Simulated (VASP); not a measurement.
Wanted: the native input for a VASP 6.6.1 run.

```yaml
Task: single point
Functional: HSE(alpha, omega)
Potentials_or_basis: VASP PAW PBE potentials, release 64 (Ti_sv, Si)
Cutoff: 520 eV
k_mesh: 4 × 5 × 5
Occupations: fermi-dirac, width 0.05 eV
Spin: no spin polarisation
Screening_parameter: 0.3
Grid_for_exact_exchange_PRECFOCK: Fast
Further_INCAR_settings: ALGO = Normal; EDIFF = 1e-06
```

TiSi:

```
CELL_PARAMETERS angstrom
3.79895 0.00000 0.00000
0.00000 1.80670 2.13948
0.00000 -1.80670 2.13948
ATOMIC_POSITIONS crystal
Ti 0.00000 0.04484 0.04484
Si 0.50000 0.55666 0.55666
```

The cell comes from a database or a generator and needn't be the stable form of this composition.

The input as run:

POSCAR

```
TiSi
1.0
    3.7989490000      0.0000000000      0.0000000000
    0.0000000000      1.8066970000      2.1394810000
    0.0000000000     -1.8066970000      2.1394810000
Ti Si
1 1
Direct
    0.0000000000      0.0448360000      0.0448360000
    0.5000000000      0.5566640000      0.5566640000
```

INCAR.step1

```
PREC = Accurate ; ENCUT = 520
EDIFF = 1E-5 ; ISMEAR = -1
SIGMA = 0.05 ; LREAL = F
LASPH = T ; NELM = 100
ALGO = Normal ; ISIF = 2
LWAVE = T ; GGA = PE
```

INCAR.step2

```
PREC = Accurate ; ENCUT = 520
EDIFF = 1E-6 ; ISMEAR = -1
SIGMA = 0.05 ; LREAL = F
LASPH = T ; NELM = 100
ALGO = Normal ; ISIF = 2
LWAVE = F ; LCHARG = F
GGA = PE ; LHFCALC = T
HFSCREEN = 0.3 ; AEXX = 0.25
PRECFOCK = Fast ; ISTART = 1
```

KPOINTS

```
regular mesh
0
Gamma
  4 5 5
```

Potentials or basis: VASP PAW PBE potentials, release 64 (Ti_sv, Si).

The run is started by

```sh
$ cat potpaw_PBE.64/Ti_sv/POTCAR potpaw_PBE.64/Si/POTCAR > POTCAR
$ cp INCAR.step1 INCAR
$ mpirun -np 1 vasp_std > vasp.out
$ cp INCAR.step2 INCAR
$ mpirun -np 1 vasp_std > vasp.out
```

Results of the run:

```yaml
Pressure: -1.7 GPa
Largest_force: 0.024 eV/Å
Band_gap_on_the_k_mesh: none (metal or under the smearing width)
```

Caveat: the k mesh is coarse (spacing up to 0.46 Å⁻¹), so the values aren't converged, least of all with exact exchange; the PAW data sets were made with another functional, which shifts forces and pressure a little.

Wall time 7.8 min on 1 thread of Intel(R) Xeon(R) Platinum 8375C CPU @ 2.90GHz (Ice Lake), on a shared host, peak memory 0.25 GiB.
